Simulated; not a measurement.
Crystal: KMnF3.

```xyz
5
Lattice="4.1893 0.0000 0.0000 0.0000 4.1893 0.0000 0.0000 0.0000 4.1893" Properties=species:S:1:pos:R:3 pbc="T T T"
Mn    0.0000    0.0000    0.0000
K     2.0947    2.0947    2.0947
F     0.0000    0.0000    2.0947
F     0.0000    2.0947    0.0000
F     2.0947    0.0000    0.0000
```

Base run:

- Program: an electronic-structure code
- Functional: PBEsol
- Potentials or basis: all-electron LAPW, scalar-relativistic
- Cutoff: 348 eV (chosen from the basis error)
- Basis error allowed: 0.002 eV/atom
- k mesh: 6 × 6 × 6
- Occupations: fermi-dirac, width 0.05 eV
- Spin: collinear spin, ferromagnetic start
- Starting moments: [4.0, 0.0, 0.0, 0.0, 0.0] μB

Its results: band gap on the k mesh 1.06 eV, indirect (least direct gap 1.97 eV); pressure -0.4 GPa; net moment 5.00 μB per cell; site moments Mn +4.46; K +0.00; F +0.08 μB.

**Question.** The run is repeated on the same cell with these changes: functional from PBEsol to r2SCAN. What comes out?

**Answer.** Band gap on the k mesh 2.03 eV, indirect (least direct gap 3.44 eV); pressure -0.3 GPa; net moment 5.00 μB per cell; site moments Mn +4.54; K -0.00; F +0.07 μB.

r2SCAN gives the wider gap, since meta-GGAs in the generalised Kohn-Sham scheme recover part of the derivative discontinuity.

Caveats: a cell with one magnetic atom can't hold antiferromagnetic order, which such compounds often take.

Wall times with 5 atoms in the input: PBEsol band structure, 25 s; r2SCAN band structure, 34 s. They ran on 4 threads of Arm Neoverse V1. Launch command: `dft run input.yaml --threads 4 --pin off --max-ram 14336MiB --backend cpu --events-out ev --progress --plain --runs-dir out`. The times give a sense of scale, and aren't a controlled comparison. The hosts were shared, so the times are rough. The program was a development build.
